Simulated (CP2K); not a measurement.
## GaN under changes of volume

One of the cells (9.735 Å³/atom); the others are scaled copies at fixed shape and fractional positions:

```
CELL_PARAMETERS angstrom
3.01968 0.00000 0.00000
1.50984 2.61512 0.00000
1.50984 0.87171 2.46556
ATOMIC_POSITIONS crystal
Ga 0.00000 0.00000 0.00000
N 0.50000 0.50000 0.50000
```

Measurements of this composition are mostly on another form, of space group No. 186.

* Program: CP2K 2026.2
* Functional: PBE
* Potentials or basis: POTENTIAL_UZH Ga GTH-PBE-q13, N GTH-PBE-q5; TZVP-MOLOPT-PBE-GTH basis
* Density cutoff: 6123 eV
* k mesh: 11 × 11 × 11
* Occupations: fermi-dirac, width 0.05 eV
* Spin: no spin polarisation

```tsv
volume (Å³/atom)	energy over the lowest point (meV/atom)	pressure (GPa)	gap on the mesh (eV)
9.151	34.89	17.7	0.84
9.346	16.94	12.0	0.71
9.540	5.54	6.9	0.59
9.735	0.00	2.3	0.47
10.124	?	?	?
10.319	12.58	-8.4	0.14
```

Task: What does the run at 10.124 Å³/atom give?

Result: Energy over the lowest point 4.08 meV/atom; pressure -5.3 GPa; gap on the mesh 0.24 eV.

Worked out: A Birch-Murnaghan fit of order 3 (a polynomial in V^(-2/3)) to the other rows has its minimum at 9.84 Å³/atom with B0 = V·E''(V) = 204 GPa and B' = 4.6. It gives 4.02 meV/atom at 10.124 Å³/atom, against the run's 4.08, and -dE/dV = -5.4 GPa, against -5.3. A straight line through the other rows of the gap, of slope -5.81 eV per unit of ln V, gives 0.25 eV, against the run's 0.24.

Energies are extrapolated to zero smearing.

Caveats: an odd mesh through Γ misses points on the zone boundary, where band edges often lie; the basis of atomic orbitals isn't converged, which shifts pressures, moduli and gaps; the run breaks the cell's symmetry a little (some runs). Spin-orbit coupling on Ga is left out.

Cost: 6 timed runs behind this (PBE single point; inputs of 2 atoms) needed 1.8 to 2.6 min of wall time each (median 2.1 min), on one thread of Arm Neoverse V2. Launch command: `OMP_NUM_THREADS=1 cp2k.psmp -i gan_eos.inp -o gan_eos.out`. The hosts were shared, so the times are rough.
